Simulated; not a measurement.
# Two states of CrHgF$_{6}$

```
F Cr Hg
1.0
     2.57404    1.48613    4.77362
    -2.57404    1.48613    4.77362
     0.00000   -2.97224    4.77362
F Cr Hg
6 1 1
Direct
  0.23850 0.61850 0.92850
  0.92850 0.23850 0.61850
  0.61850 0.92850 0.23850
  0.76150 0.38150 0.07150
  0.07150 0.76150 0.38150
  0.38150 0.07150 0.76150
  0.00000 0.00000 0.00000
  0.50000 0.50000 0.50000
```

Level: r2SCAN, with U_eff = 2.65 eV on Cr d (all-electron-ortho-atomic projectors); 500 eV; 4×4×4 Γ-centred mesh; fermi-dirac occupations (width 0.0444 eV); the program, fixed geometry.

State A: no moments (no spin polarisation). State B: Cr7 up (collinear spin).

Which state is lower, and how do they differ?

State B is lower by 267.1 meV an atom at zero smearing.

```json
{"state": "A", "free energy (meV/atom)": "267.1", "largest moment in a small sphere (μB)": "0.00", "net moment (μB/cell)": "0.00", "gap on mesh (eV)": "0.66", "pressure (GPa)": "-4.5", "largest force (eV/Å)": "1.47"}
{"state": "B", "free energy (meV/atom)": "0.0", "largest moment in a small sphere (μB)": "1.83", "net moment (μB/cell)": "2.00", "gap on mesh (eV)": "0.64", "pressure (GPa)": "-3.8", "largest force (eV/Å)": "1.47"}
```

Origin: a database entry at a rescaled volume. Caveats: the state breaks the symmetry of the cell; no spin-orbit coupling, which can shift this gap by tenths of an eV.

Timing: of two timed runs behind this (inputs of 8 atoms), the shorter took 55 s of wall time and the longer 2.6 min, on one thread of AMD EPYC 9R45 (Zen 5). Launch command: `dft run input.yaml --threads 1 --pin off --max-ram 2560MiB --backend cpu --events-out ev --progress --plain --runs-dir out`. The hosts were shared, so the times are rough. The program was a development build.
